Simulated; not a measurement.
**KCuSe: what symmetry allows forces and stress to be**

```yaml
crystal:
  lattice:
    - [4.18084, 0.00000, 0.00000]
    - [-2.09042, 3.62071, 0.00000]
    - [0.00000, 0.00000, 10.40051]
  atoms:
    - { symbol: K, position: [0.00000, 0.00000, 0.00000] }
    - { symbol: K, position: [0.00000, 0.00000, 0.50000] }
    - { symbol: Cu, position: [0.33333, 0.66667, 0.76013] }
    - { symbol: Cu, position: [0.66667, 0.33333, 0.23987] }
    - { symbol: Se, position: [0.33333, 0.66667, 0.24600] }
    - { symbol: Se, position: [0.66667, 0.33333, 0.75400] }
```

Level of theory: DFT r2SCAN, scalar-relativistic, plane waves, PAW.

Plane waves to 500 eV, a k mesh through Γ of 9×9×4 on the computed 6-atom cell and Gaussian smearing (0.02 eV); no spin polarisation.

This distorted cell has space group P-3m1, with 12 operations.

Problem. Without a calculation: in which directions can each atom feel a force?

Solution. A force must be left unchanged by every operation that keeps its atom in place, so it lies in the space that those operations leave fixed. Atoms that the group maps onto each other feel forces of one size.
```csv
atom,site symmetry,operations at the site,equivalent to atom,allowed force (Cartesian)
K1,-3m.,12,1,none
K2,-3m.,12,2,none
Cu3,3m.,6,3,"along (0.00, 0.00, 1.00)"
Cu4,3m.,6,3,"along (0.00, 0.00, 1.00)"
Se5,3m.,6,5,"along (0.00, 0.00, 1.00)"
Se6,3m.,6,5,"along (0.00, 0.00, 1.00)"
```

That leaves 2 independent force components of 18. A relaxation in this cell that keeps the symmetry moves the atoms in these directions alone.

Problem. And the stress tensor?

Solution. It must be invariant under the point group, which leaves 2 independent components: yz, xz, xy vanish; xx = yy.

Problem. Do the computed values obey this?

Solution. Yes. Forces (eV/Å):
```
K1   0.000  0.000  0.000
K2   0.000  0.000  0.000
Cu3  0.000  0.000 -0.175
Cu4  0.000  0.000  0.175
Se5  0.000  0.000 -0.001
Se6  0.000  0.000  0.001
```

Stress (GPa, compression positive, xx yy zz yz xz xy): -1.46 -1.46 -3.29 0.00 0.00 0.00. The program imposes the same operations on density, forces and stress, so this confirms the analysis and is no independent test of the calculation.

Cost: the r2SCAN single point behind this (6 atoms in its input) took 64 s on one thread (processor not recorded). The program was a development build.
